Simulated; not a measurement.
**Elastic constants of MgSe (Fm-3m), step by step**

```xyz
2
Lattice="0.0000 2.7361 2.7361 2.7361 0.0000 2.7361 2.7361 2.7361 0.0000" Properties=species:S:1:pos:R:3 pbc="T T T"
Mg    0.0000    0.0000    0.0000
Se    2.7361    2.7361    2.7361
```

Conventional cell: a = 5.472 Å, b = 5.472 Å, c = 5.472 Å, α = 90.00°, β = 90.00°, γ = 90.00°. Around Mg (atom 1) lie 6 Se at 2.74 Å. Se (atom 2) has 6 Mg at 2.74 Å as nearest neighbours.

Level of theory, where no other is named: r²SCAN, all-electron LAPW, scalar-relativistic. k mesh 8×8×8, strains of ±0.003, fixed occupations, basis error target 1 meV/atom. The cell was relaxed by PAW under this functional.

The cell is cubic and carries a residual pressure of -0.02 GPa at this level. Each strain component that symmetry leaves independent is applied at ±0.003, the ions relax wherever a strain frees them, and the stress (tension positive, GPa) is read. Shears are engineering strains, γ = 2ε.

| strain | size | σxx | σyy | σzz | σyz | σxz | σxy |
| --- | --- | --- | --- | --- | --- | --- | --- |
| xx | -0.003 | -0.3611 | -0.0919 | -0.0919 | 0.0000 | 0.0000 | 0.0000 |
| xx | +0.003 | 0.3872 | 0.1298 | 0.1298 | 0.0000 | 0.0000 | 0.0000 |
| yz | -0.003 | 0.0201 | 0.0193 | 0.0193 | -0.1456 | 0.0000 | 0.0000 |
| yz | +0.003 | 0.0201 | 0.0193 | 0.0193 | 0.1456 | 0.0000 | 0.0000 |

A central difference gives one constant, for example C11 ≈ (0.3872 − (-0.3611))/(0.006) = 124.7 GPa; the program then imposes the crystal's symmetry on the whole matrix.

(1) What are the independent elastic constants?

(2) Do they meet the Born conditions?

(3) What moduli does a random aggregate of grains have?

(4) With the density of 4.186 g/cm³, how fast does sound travel, and what Debye temperature follows?

(5) How far do the constants move if PAW replaces LAPW in the same cell?

(6) How far do the constants move if all-electron PAW (datasets made for the crystal) replaces LAPW in the same cell?

Results:

(1) C11 = 124.7, C12 = 37.0, C44 = 48.5 GPa.

(2) C11 − C12 = 87.8, C11 + 2C12 = 198.6 and C44 = 48.5 GPa must all be positive, so the crystal is elastically stable; that says nothing yet of its phonons.

(3) B = (C11 + 2C12)/3 = 66.2 GPa. G_V = (C11 − C12 + 3C44)/5 = 46.7 and G_R = 5(C11 − C12)C44/(4C44 + 3(C11 − C12)) = 46.6, so G_H = 46.6 GPa. Then E = 9BG/(3B + G) = 113.3 GPa, ν = (3B − 2G)/(6B + 2G) = 0.215 and B/G = 1.42, on the brittle side of Pugh's 1.75 (a rule of thumb, made for metals; it doesn't predict ductility here).

(4) 

| direction | slow (m/s) | middle (m/s) | fast (m/s) |
| --- | --- | --- | --- |
| [100] | 3405 | 3405 | 5458 |
| [110] | 3238 | 3405 | 5560 |
| [111] | 3294 | 3294 | 5593 |

The mean of v⁻³ over directions and branches gives v_m = 3689 m/s and θ_D = (ħ/k_B) v_m (6π²n)^(1/3) = 401 K, n being atoms per volume. Young's modulus spans 108 to 117 GPa over directions, and the universal anisotropy index is 0.01.

(5) 

```
constant  LAPW (GPa)  PAW (GPa)  difference
     C11       124.7      124.7         0.0
     C12        37.0       37.0         0.0
     C44        48.5       48.5         0.0
```

(6) 

| constant | LAPW (GPa) | all-electron PAW (datasets made for the crystal) (GPa) | difference |
| --- | --- | --- | --- |
| C11 | 124.7 | 124.7 | 0.0 |
| C12 | 37.0 | 37.0 | 0.0 |
| C44 | 48.5 | 48.4 | -0.1 |

Limits of these numbers: the frozen-core PAW files of the compared runs were fitted under PBE, their cores solved anew for this functional.

Cost: 3 timed runs behind this (r2SCAN elastic-constant; inputs of 2 atoms) needed 33 to 64 s of wall time each, on one thread of Intel Xeon Platinum 8488C (Sapphire Rapids). Launch command: `dft run input.yaml --threads 1 --pin off --max-ram 2560MiB --backend cpu --events-out ev --progress --plain --runs-dir out`. The hosts were shared, so the times are rough. The program was a development build.
